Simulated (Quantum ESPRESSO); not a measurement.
## GaHO2: zone-centre phonons under several settings

```
CELL_PARAMETERS angstrom
2.96465 0.00000 0.00000
0.00000 4.33356 0.00000
0.00000 0.00000 4.90007
ATOMIC_POSITIONS crystal
Ga 0.00000 0.77525 0.00125
Ga 0.50000 0.22475 0.50125
O 0.50000 0.00880 0.85026
O 0.00000 0.99120 0.35026
O 0.50000 0.49504 0.14305
O 0.00000 0.50496 0.64305
H 0.00000 0.69493 0.51875
H 0.50000 0.30507 0.01875
```

The cell comes from a database or a generator and needn't be the stable form of this composition.

All runs used Quantum ESPRESSO 7.5; potentials PseudoDojo 0.4.1 SR PBE standard; k mesh 4 × 2 × 2, shifted; no spin polarisation; cutoff 1143 eV; occupations smeared at first, fixed for the response.

| level | geometry | volume (Å³/atom) | pressure (GPa) | lowest optical mode without the field (cm⁻¹) | highest optical mode without the field (cm⁻¹) | sum of the Born charges (e) |
| --- | --- | --- | --- | --- | --- | --- |
| RPBE | relaxed cell | 8.53 | 0.2 | 148 | 2953 | 0.11 |
| RPBE | given cell, atoms relaxed | 7.87 | ? | ? | ? | ? |
| WC | relaxed cell | 7.87 | 0.0 | 151 | 2254 | 0.11 |
| BLYP | relaxed cell | 8.60 | 0.2 | 147 | 2951 | 0.12 |
| BLYP | given cell, atoms relaxed | 7.87 | 12.3 | 152 | 2517 | 0.10 |
| vdW-DF-cx | relaxed cell | 7.91 | 0.0 | 150 | 2412 | 0.11 |

Q: What stands in the row left open?

A: Pressure 11.0 GPa; lowest optical mode without the field 152 cm⁻¹; highest optical mode without the field 2489 cm⁻¹; sum of the Born charges 0.10 e.

Caveats: all runs use coarse meshes; the potentials were made for another functional, which shifts forces and pressure; the cell is more than 3 GPa from zero pressure, which shifts response properties (some runs); before the sum rule the acoustic modes lie tens of cm⁻¹ from zero, a sign that the density grid also shifts the optical modes (some runs).

For the row left open. Caveat: the k mesh is coarse (spacing up to 0.72 Å⁻¹), so the values aren't converged; the mesh is thin for the dielectric tensor, Born charges and intensities, which usually come out too large; the potentials were made for another functional, which shifts forces and pressure; the cell is more than 3 GPa from zero pressure, which shifts response properties; before the sum rule the acoustic modes lie tens of cm⁻¹ from zero, a sign that the density grid also shifts the optical modes; the Born charges break their sum rule by 0.10 e, a sign of too thin a mesh.

Wall-clock times: RPBE phonon run (2 runs), 8.7 to 9 min each; WC phonon run, 10 min; BLYP phonon run (2 runs), 11 to 14 min each; vdW-DF-cx phonon run, 19 min. They ran on one thread of Arm Neoverse V1 or Intel Xeon Platinum 8488C (Sapphire Rapids). This isn't a like-for-like benchmark. The hosts were shared with other jobs.
